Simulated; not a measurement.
# WN₂: a line through an energy map

How does the energy of WN₂ (R-3m, No. 166; 3 atoms in the cell) vary with strain +e along z and -e/2 along x and y, at strain +e along x and -e along y = 0.00 %?

Method: DFT PBE+D3(BJ), scalar-relativistic, plane waves, PAW.

17 further runs of the same task are left out: 17 set aside as unsound or not needed.

## Step 1: The system as given

The structure is trigonal, space group R-3m (No. 166). Conventional cell: a = 3.006 Å, b = 3.006 Å, c = 14.223 Å, α = 90.00°, β = 90.00°, γ = 120.00°. W (site symmetry -3m) is surrounded by 6 N at 2.02 Å. Around N (site symmetry 3m) lie 3 W at 2.02 Å.

Coordinates:

```cif
data_structure
_symmetry_space_group_name_H-M 'P 1'
_symmetry_Int_Tables_number 1
_cell_length_a 5.0486
_cell_length_b 5.0486
_cell_length_c 5.0486
_cell_angle_alpha 34.638
_cell_angle_beta 34.638
_cell_angle_gamma 34.638
_cell_volume 37.10
loop_
_atom_site_label
_atom_site_type_symbol
_atom_site_fract_x
_atom_site_fract_y
_atom_site_fract_z
_atom_site_occupancy
W1 W 0.00000 0.00000 0.00000 1
N1 N 0.26017 0.26017 0.26017 1
N2 N 0.73983 0.73983 0.73983 1
```

It is the result of an earlier relaxation at this level (volume 12.37 Å³/atom; gap on the mesh: 0.11 eV).

## Step 2: The scan

The energy is mapped over two homogeneous strains (x along [1 0 0], y along [1 2 0], z along [0 0 1] of the conventional cell).

First coordinate, strain +e along x and -e along y: 7 values from −7.00 %. Second coordinate, strain +e along z and -e/2 along x and y: 7 values from −4.00 %.

Nothing else is relaxed (fractional coordinates fixed). Energies count from the relaxed crystal. Points are written as (first, second).

## Step 3: Grid point (0.00 %, −4.00 %)

File input.yaml:

```yaml
crystal:
  lattice:
    - [1.53300022, 0.8850780896, 4.5513557539]
    - [-1.53300022, 0.8850780896, 4.5513557539]
    - [0.0, -1.7701561793, 4.5513557539]
  atoms:
    - { symbol: W, position: [0.0, 0.0, 0.0] }
    - { symbol: "N", position: [0.2601709839, 0.2601709839, 0.2601709839] }
    - { symbol: "N", position: [0.7398290161, 0.7398290161, 0.7398290161] }
basis:
  ecutwfc: 520.0
kpoints:
  mp_grid: { grid: [15, 15, 15] }
hamiltonian:
  xc: pbe
  dispersion: d3bj
scf:
  occupations: { method: gaussian, width: 0.03 }
output:
  forces: true
  stress: true
  eigenvalues: true
```

The run is started by

```bash
$ dft run input.yaml --threads 1 --pin off --max-ram 2048MiB --backend cpu --events-out ev --progress --plain --runs-dir out
```

The session goes on with these runs: the other points of the line.

Before running it: what results should come out? Wanted: for each run, strain +e along z and -e/2 along x and y; energy; slope; pressure; largest force on an atom.

The runs gave:

| strain +e along z and -e/2 along x and y (%) | step | energy (meV/atom) | slope (meV/atom per %) | pressure (GPa) | band gap on the k-mesh (eV) | largest force on an atom (eV/Å) |
| --- | --- | --- | --- | --- | --- | --- |
| −4.00 | 3 | 18 | −8.8 | −4.9 | 0.00 | 0.19 |
| −2.67 | 4 | 8 | −6.0 | −3.3 | 0.02 | 0.13 |
| −1.33 | 5 | 2.1 | −3.1 | −1.7 | 0.07 | 0.07 |
| 0.00 | – | 0 | 0.0 | 0.0 | 0.11 | 0.00 |
| 1.33 | 6 | 2.2 | 3.3 | 1.8 | 0.17 | 0.07 |
| 2.67 | 7 | 9 | 6.7 | 3.7 | 0.22 | 0.14 |
| 4.00 | – | 20 | 10.2 | 5.7 | 0.28 | 0.22 |

Energies count from the relaxed crystal. Rows without a step come from runs not printed here or follow by symmetry. Slopes come from the forces (and the stress, where the cell changes), not from differences of energies.

In words: The lowest point of the line is at 0.00 %, 0 meV/atom from the zero. Energies and slopes round the minimum, fitted together, put the minimum at −0.007 %, with a curvature of about 2.4 meV/atom per %². Divided by the reference volume, that is a stiffness of about 310 GPa for this pattern of strain, with the ions clamped. The highest point computed, at 4.00 %, lies 20 meV/atom above the lowest. The gap on the mesh reads zero on part of the line; semilocal functionals close small gaps early. This is one cut through a surface in two coordinates; it holds the lowest point sampled, which need not be a minimum. With the other coordinates free, the energies away from the reference would be the same or lower. The gap on the mesh closes on part of the grid. Spin-orbit coupling is left out, which matters for the bands of W.

Time and hardware: 7 timed runs behind this (inputs of 3 atoms) needed 4.2 s to 9.4 min of wall time each (median 4.8 s), on one thread of AMD EPYC 9R45 (Zen 5). For example: PBE+D3(BJ) single point (5 runs), 4.2 to 6.2 s each; PBE+D3(BJ) cell relaxation, 16 s. Each time covers all that its run computed. The hosts were shared, so the times are rough. The program was a development build.
